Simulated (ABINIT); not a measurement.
# InTe (Fm-3m) in ABINIT: further runs

Aim: see how the results for InTe move with the level of theory and the settings. Levels: PBEsol, r2SCAN, revPBE. Tasks: band structure, equation of state.

Everything below comes from runs of ABINIT 10.8.3 (patched build). Logs are shortened: lines on timing, memory, paths and dates and some standing lists are left out, and cuts for length are marked. The log counts tension as positive stress, the text compression.

**1. Starting point**

The structure is cubic, space group Fm-3m (No. 225). The conventional cell has a = 6.160 Å, b = 6.160 Å, c = 6.160 Å, α = 90.00°, β = 90.00°, γ = 90.00°. Te (site symmetry m-3m) has 6 In at 3.08 Å as nearest neighbours. In (site symmetry m-3m) is surrounded by 6 Te at 3.08 Å.

**2. Band structure, PBEsol**

Input file run.abi:

```
# Datasets: ground state, then fixed potential
ndtset 2

# Pseudopotentials
pp_dirpath "./"
pseudos "Te.GGA_PBE-JTH.xml, In.GGA_PBE-JTH.xml"

# Structure
acell 4.3557777721 4.3557777721 4.3557777721 Angstrom
rprim
     0.0000000000     0.7071067812     0.7071067812
     0.7071067812     0.0000000000     0.7071067812
     0.7071067812     0.7071067812     0.0000000000
ntypat 2
znucl 52 49
natom 2
typat 1 2
xred
     0.5000000000     0.5000000000     0.5000000000
     0.0000000000     0.0000000000     0.0000000000

# Plane-wave basis
ecut 17.0
pawecutdg 34.0

# Exchange and correlation
ixc -116133

# Bands and occupations
occopt 3
tsmear 0.05 eV

# SCF cycle
nstep 100

# Output
iomode 3
prtwf 0
prteig 0
prtebands 0
enunit 1
prtden1 1

# Dataset 1
kptopt1 1
ngkpt1 8 8 8
nshiftk1 1
shiftk1 0.0 0.0 0.0
nband1 14
tolvrs1 1.0e-9

# Dataset 2: bands along G-X-W-K-G-L-U-W-L-K
iscf2 -2
getden2 1
nband2 18
nbdbuf2 2
tolwfr2 1.0e-12
kptopt2 -9
ndivsm2 8
prteig2 1
prtvol2 -3
kptbounds2
     0.0000000000     0.0000000000     0.0000000000
     0.5000000000     0.0000000000     0.5000000000
     0.5000000000     0.2500000000     0.7500000000
     0.3750000000     0.3750000000     0.7500000000
     0.0000000000     0.0000000000     0.0000000000
     0.5000000000     0.5000000000     0.5000000000
     0.6250000000     0.2500000000     0.6250000000
     0.5000000000     0.2500000000     0.7500000000
     0.5000000000     0.5000000000     0.5000000000
     0.3750000000     0.3750000000     0.7500000000
```

Potentials or basis: JTH PAW PBE v2.0.

Run with:

```sh
abinit run.abi > log 2>&1
```

run.abo:

```text
.Version 10.8.3 of ABINIT
 DATASET    1 : space group Fm -3 m (#225); Bravais cF (face-center cubic)
================================================================================
 Values of the parameters that define the memory need for DATASET  1.
     intxc =       0    ionmov =       0      iscf =      17    lmnmax =      18
     lnmax =       6     mgfft =      32  mpssoang =       3    mqgrid =    3001
     natom =       2  nloc_mem =       2    nspden =       1   nspinor =       1
    nsppol =       1      nsym =      48    n1xccc =       1    ntypat =       2
    occopt =       3   xclevel =       2
       mpw =        1334          nfft =       32768          nkpt =          29
 PAW method is used; the additional fine FFT grid is defined by:
   mgfftf=        45    nfftf =     91125
================================================================================
================================================================================

 DATASET    2 : space group Fm -3 m (#225); Bravais cF (face-center cubic)
================================================================================
 Values of the parameters that define the memory need for DATASET  2.
     intxc =       0    ionmov =       0      iscf =      -2    lmnmax =      18
     lnmax =       6     mgfft =      32  mpssoang =       3    mqgrid =    3001
     natom =       2  nloc_mem =       2    nspden =       1   nspinor =       1
    nsppol =       1      nsym =      48    n1xccc =       1    ntypat =       2
    occopt =       3   xclevel =       2
       mpw =        1359          nfft =       32768          nkpt =         139
 PAW method is used; the additional fine FFT grid is defined by:
   mgfftf=        45    nfftf =     91125
================================================================================
================================================================================

--------------------------------------------------------------------------------
------------- Echo of variables that govern the present computation ------------
--------------------------------------------------------------------------------
 -outvars: echo values of preprocessed input variables --------
            acell      8.2312270546E+00  8.2312270546E+00  8.2312270546E+00 Bohr
              amu      1.27600000E+02  1.14820000E+02
             ecut      1.70000000E+01 Hartree
           enunit           1
           getden1          0
           getden2          1
             iscf1         17
             iscf2         -2
              ixc     -116133
           jdtset        1    2
           kptopt1          1
           kptopt2         -9
         kptrlatt        8    0    0      0    8    0      0    0    8
          kptrlen1     6.58498164E+01
          kptrlen2     3.00000000E+01
            natom           2
            nband1         14
            nband2         18
           nbdbuf1          0
           nbdbuf2          2
           ndtset           2
[... 1264 lines left out ...]
...

 Integrated electronic density in atomic spheres:
 ------------------------------------------------
 Atom  Sphere_radius  Integrated_density
    1        2.31107          3.10081321
    2        2.50645         11.10176069

================================================================================

 ----iterations are completed or convergence reached----

 Mean square residual over all n,k,spin=   59.562E-14; max=  99.812E-14
 reduced coordinates (array xred) for    2 atoms
       0.500000000000      0.500000000000      0.500000000000
       0.000000000000      0.000000000000      0.000000000000

 cartesian coordinates (angstrom) at end:
    1      3.08000000005214     3.08000000005214     3.08000000005214
    2      0.00000000000000     0.00000000000000     0.00000000000000
 length scales=  8.231227054586  8.231227054586  8.231227054586 bohr
              =  4.355777772100  4.355777772100  4.355777772100 angstroms
 Eigenvalues (   eV  ) for nkpt= 139  k points:
 kpt#   1, nband= 18, wtk=  1.00000, kpt=  0.0000  0.0000  0.0000 (reduced coord)
 -16.01039  -16.01039  -15.98559  -15.98559  -15.98559  -14.04096   -3.67150   -3.01322
  -3.01322   -3.01322    4.05070    4.05070    4.05070    4.20080    4.20080    4.20080
   5.93465    6.87991
 kpt#   2, nband= 18, wtk=  1.00000, kpt=  0.0217  0.0000  0.0217 (reduced coord)
 -16.01054  -16.01029  -15.98568  -15.98534  -15.98534  -14.03565   -3.80765   -3.02326
  -3.02326   -2.86286    3.91374    3.96993    3.96993    4.14909    4.31281    4.31281
   6.00105    6.97976
 kpt#   3, nband= 18, wtk=  1.00000, kpt=  0.0435  0.0000  0.0435 (reduced coord)
 -16.01151  -16.00970  -15.98529  -15.98402  -15.98402  -14.01969   -4.06606   -3.05298
  -3.05298   -2.56265    3.56532    3.87091    3.87091    4.01309    4.50517    4.50517
   6.18120    6.91531
 kpt#   4, nband= 18, wtk=  1.00000, kpt=  0.0652  0.0000  0.0652 (reduced coord)
 -16.01328  -16.00926  -15.98569  -15.98287  -15.98287  -13.99301   -4.34194   -3.10126
  -3.10126   -2.22029    3.10860    3.79725    3.79725    3.82817    4.73307    4.73307
   6.43959    6.93715
 kpt#   5, nband= 18, wtk=  1.00000, kpt=  0.0870  0.0000  0.0870 (reduced coord)
[... 525 lines left out ...]
  -3.87252   -2.39637    2.52272    2.70418    4.51548    5.07467    7.75716    7.99865
  10.97567   12.45085
 kpt# 137, nband= 18, wtk=  1.00000, kpt=  0.3929  0.3929  0.7143 (reduced coord)
 -16.14150  -16.01442  -15.98472  -15.95692  -15.94759  -12.36252   -7.42432   -5.96519
  -3.97304   -2.56463    2.63497    2.95415    4.48831    5.15100    7.82807    8.30285
  10.99157   12.56586
 kpt# 138, nband= 18, wtk=  1.00000, kpt=  0.3839  0.3839  0.7321 (reduced coord)
 -16.14987  -16.01180  -15.98666  -15.95486  -15.94653  -12.32602   -7.28500   -6.13792
  -4.06285   -2.71968    2.65417    3.18723    4.48616    5.25122    7.94458    8.58746
  11.04370   12.50385
 kpt# 139, nband= 18, wtk=  1.00000, kpt=  0.3750  0.3750  0.7500 (reduced coord)
 -16.15673  -16.00952  -15.98869  -15.95307  -15.94560  -12.30213   -7.16674   -6.24218
  -4.14118   -2.86200    2.59933    3.39952    4.49503    5.37854    8.10910    8.80144
  11.17974   12.30714

== END DATASET(S) ==============================================================
================================================================================

 -outvars: echo values of variables after computation  --------
            acell      8.2312270546E+00  8.2312270546E+00  8.2312270546E+00 Bohr
           etotal1    -6.6396823118E+01
            fcart1    -0.0000000000E+00 -0.0000000000E+00 -0.0000000000E+00
                      -0.0000000000E+00 -0.0000000000E+00 -0.0000000000E+00
            rprim      0.0000000000E+00  7.0710678120E-01  7.0710678120E-01
                       7.0710678120E-01  0.0000000000E+00  7.0710678120E-01
                       7.0710678120E-01  7.0710678120E-01  0.0000000000E+00
           strten1     1.7937734709E-05  1.7937734709E-05  1.7937734709E-05
                       0.0000000000E+00  0.0000000000E+00  0.0000000000E+00
           xangst      3.0800000001E+00  3.0800000001E+00  3.0800000001E+00
                       0.0000000000E+00  0.0000000000E+00  0.0000000000E+00
             xred      5.0000000000E-01  5.0000000000E-01  5.0000000000E-01
                       0.0000000000E+00  0.0000000000E+00  0.0000000000E+00
 Calculation completed.
```

It took 77 s on 1 thread of Arm Neoverse V2, shared host; peak memory 0.15 GiB.

What came out:

```yaml
Free_energy: -1806.7496 eV
Band_gap_on_the_k_mesh: none (metal or under the smearing width)
Valence_electrons_inside_the_program's_atomic_spheres: Te 3.10; In 11.10
```

Levels at the corners of the path, in eV from the Fermi level:
| point | band 7 | band 8 | band 9 | band 10 | band 11 | band 12 | band 13 | band 14 |
| --- | --- | --- | --- | --- | --- | --- | --- | --- |
| Γ | -2.36 | -1.71 | -1.71 | -1.71 | 5.36 | 5.36 | 5.36 | 5.51 |
| X | -5.37 | -4.16 | -3.36 | -3.36 | 2.61 | 6.90 | 6.90 | 7.96 |
| W | -5.63 | -4.55 | -4.55 | 0.24 | 2.49 | 5.22 | 5.22 | 8.16 |
| K | -5.86 | -4.94 | -2.83 | -1.55 | 3.91 | 4.71 | 5.80 | 6.69 |
| Γ | -2.36 | -1.71 | -1.71 | -1.71 | 5.36 | 5.36 | 5.36 | 5.51 |
| L | -7.10 | -1.45 | -1.45 | 0.96 | 1.83 | 1.83 | 2.07 | 8.67 |
| U | -5.86 | -4.94 | -2.83 | -1.55 | 3.91 | 4.71 | 5.80 | 6.69 |
| W | -5.63 | -4.55 | -4.55 | 0.24 | 2.49 | 5.22 | 5.22 | 8.16 |
| L | -7.10 | -1.45 | -1.45 | 0.96 | 1.83 | 1.83 | 2.07 | 8.67 |
| K | -5.86 | -4.94 | -2.83 | -1.55 | 3.91 | 4.71 | 5.80 | 6.69 |

Caveat: the cutoff is too short for stress, so the log's stress isn't used; the PAW data sets were made with another functional, which shifts forces and pressure a little; spin-orbit coupling is left out, which moves the levels of the heavy elements.

**3. Band structure, r2SCAN**

run.abi: that of step 2 with these lines changed.

```diff
@@ -1,10 +1,7 @@
-# Datasets: ground state, then fixed potential
 ndtset 2
 
-# Pseudopotentials
 pp_dirpath "./"
-pseudos "Te.GGA_PBE-JTH.xml, In.GGA_PBE-JTH.xml"
+pseudos "Te.LDA_PW-JTH.xml, In.LDA_PW-JTH.xml"
 
-# Structure
-acell 4.3557777721 4.3557777721 4.3557777721 Angstrom
+acell 8.231227049 8.231227049 8.231227049
 rprim
@@ -21,10 +18,9 @@
 
-# Plane-wave basis
-ecut 17.0
-pawecutdg 34.0
+ecut 20.0
+pawecutdg 40.0
 
-# Exchange and correlation
-ixc -116133
+ixc -497498
+usekden 1
+pawxcdev 0
 
-# Bands and occupations
 occopt 3
@@ -32,6 +28,4 @@
 
-# SCF cycle
 nstep 100
 
-# Output
 iomode 3
@@ -42,4 +36,4 @@
 prtden1 1
+prtkden1 1
 
-# Dataset 1
 kptopt1 1
@@ -49,7 +43,7 @@
 nband1 14
-tolvrs1 1.0e-9
+tolvrs1 1.0e-7
 
-# Dataset 2: bands along G-X-W-K-G-L-U-W-L-K
 iscf2 -2
 getden2 1
+getkden2 1
 nband2 18
@@ -58,3 +52,3 @@
 kptopt2 -9
-ndivsm2 8
+ndivsm2 5
 prteig2 1
```

Potentials or basis: JTH PAW LDA v2.0.

Run with:

```sh
abinit run.abi > log 2>&1
```

It took 4.2 min on 1 thread of Arm Neoverse V2, shared host; peak memory 0.16 GiB.

The run converged. Its results:

| Item | Value |
| --- | --- |
| Free energy | -669.6882 eV |
| Band gap on the k mesh | none (metal or under the smearing width) |
| Valence electrons inside the program's atomic spheres | Te 3.15; In 11.08 |

Levels at the corners of the path, in eV from the Fermi level:
| point | band 6 | band 7 | band 8 | band 9 | band 10 | band 11 | band 12 | band 13 | band 14 | band 15 |
| --- | --- | --- | --- | --- | --- | --- | --- | --- | --- | --- |
| Γ | -13.33 | -2.13 | -1.98 | -1.98 | -1.98 | 5.69 | 5.69 | 5.69 | 5.81 | 5.81 |
| X | -11.43 | -5.67 | -4.22 | -3.65 | -3.65 | 2.89 | 7.34 | 7.34 | 8.55 | 11.08 |
| W | -11.45 | -5.86 | -4.83 | -4.83 | 0.18 | 2.70 | 5.56 | 5.56 | 8.67 | 8.67 |
| K | -11.50 | -6.11 | -5.22 | -3.10 | -1.59 | 4.19 | 4.92 | 6.23 | 7.13 | 9.88 |
| Γ | -13.33 | -2.13 | -1.98 | -1.98 | -1.98 | 5.69 | 5.69 | 5.69 | 5.81 | 5.81 |
| L | -12.10 | -7.42 | -1.70 | -1.70 | 1.28 | 1.94 | 1.94 | 2.26 | 9.32 | 10.29 |
| U | -11.50 | -6.11 | -5.22 | -3.10 | -1.59 | 4.19 | 4.92 | 6.23 | 7.13 | 9.88 |
| W | -11.45 | -5.86 | -4.83 | -4.83 | 0.18 | 2.70 | 5.56 | 5.56 | 8.67 | 8.67 |
| L | -12.10 | -7.42 | -1.70 | -1.70 | 1.28 | 1.94 | 1.94 | 2.26 | 9.32 | 10.29 |
| K | -11.50 | -6.11 | -5.22 | -3.10 | -1.59 | 4.19 | 4.92 | 6.23 | 7.13 | 9.88 |

Caveat: the cutoff is too short for stress, so the log's stress isn't used; totals of a meta-GGA on PAW files have another zero than those of a GGA; the PAW data sets were made with another functional, which shifts forces and pressure a little; spin-orbit coupling is left out, which moves the levels of the heavy elements.

**4. Equation of state, revPBE**

Input file run.abi:

```
# Datasets: one volume each
ndtset 7
getwfk -1
scalecart1 3*0.9795861087
scalecart2 3*0.9864848297
scalecart3 3*0.9932883884
scalecart4 3*1.0000000000
scalecart5 3*1.0066227096
scalecart6 3*1.0131594038
scalecart7 3*1.0196128224

# Pseudopotentials
pp_dirpath "./"
pseudos "Te.GGA_PBE-JTH.xml, In.GGA_PBE-JTH.xml"

# Structure
acell 8.231227049 8.231227049 8.231227049
rprim
     0.0000000000     0.7071067812     0.7071067812
     0.7071067812     0.0000000000     0.7071067812
     0.7071067812     0.7071067812     0.0000000000
ntypat 2
znucl 52 49
natom 2
typat 1 2
xred
     0.5000000000     0.5000000000     0.5000000000
     0.0000000000     0.0000000000     0.0000000000

# Plane-wave basis
ecut 17.0
pawecutdg 34.0

# k points
kptopt 1
ngkpt 8 8 8
nshiftk 1
shiftk 0.0 0.0 0.0

# Exchange and correlation
ixc 14

# Bands and occupations
nband 14
occopt 3
tsmear 0.05 eV

# SCF cycle
nstep 100
tolvrs 1.0e-9

# Output
iomode 3
prtwf 1
prtden 0
prteig 0
prtebands 0
```

Potentials or basis: JTH PAW PBE v2.0.

Run with:

```sh
abinit run.abi > log 2>&1
```

It took 91 s on 1 thread of Arm Neoverse V2, shared host; peak memory 0.15 GiB.

It converged, with:

```
Equilibrium volume : 31.86 Å³/atom (rough: see the caveat)
Bulk modulus       : 40 GPa (rough)
```

Energy against volume, from the lowest point:
```csv
volume (Å³/atom),energy (meV/atom)
27.465,94.88
28.049,67.74
28.634,46.09
29.218,28.68
29.802,15.39
30.387,5.95
30.971,0.00
```

Caveat: the cutoff is too short for stress, so the log's stress isn't used; pressures at fixed basis lie under the slope of the energies; the minimum lies near or beyond the end of the volumes run; the PAW data sets were made with another functional, which shifts forces and pressure a little. Spin-orbit coupling is left out, which matters for the levels of Te.

**5. Overview**

```csv
task,level,potentials or basis,cutoff (eV),fine-grid cutoff,gap on the mesh (eV)
band structure,PBEsol,JTH PAW PBE v2.0,463,925.187 eV,none
band structure,r2SCAN,JTH PAW LDA v2.0,544,1088.46 eV,none
equation of state,revPBE,JTH PAW PBE v2.0,463,925.187 eV,-
```

Alike in all rows: no spin polarisation; cell as given; k mesh 8 × 8 × 8; smearing fermi-dirac 0.05 eV.

Caveats: the PAW data sets were made with another functional, which shifts forces and pressure a little; spin-orbit coupling is left out, which moves the levels of the heavy elements (some runs); totals of a meta-GGA on PAW files have another zero than those of a GGA (some runs); pressures at fixed basis lie under the slope of the energies (some runs); the minimum lies near or beyond the end of the volumes run (some runs).

Total energies depend on the potentials used, so only differences within one code and one set of settings carry meaning.
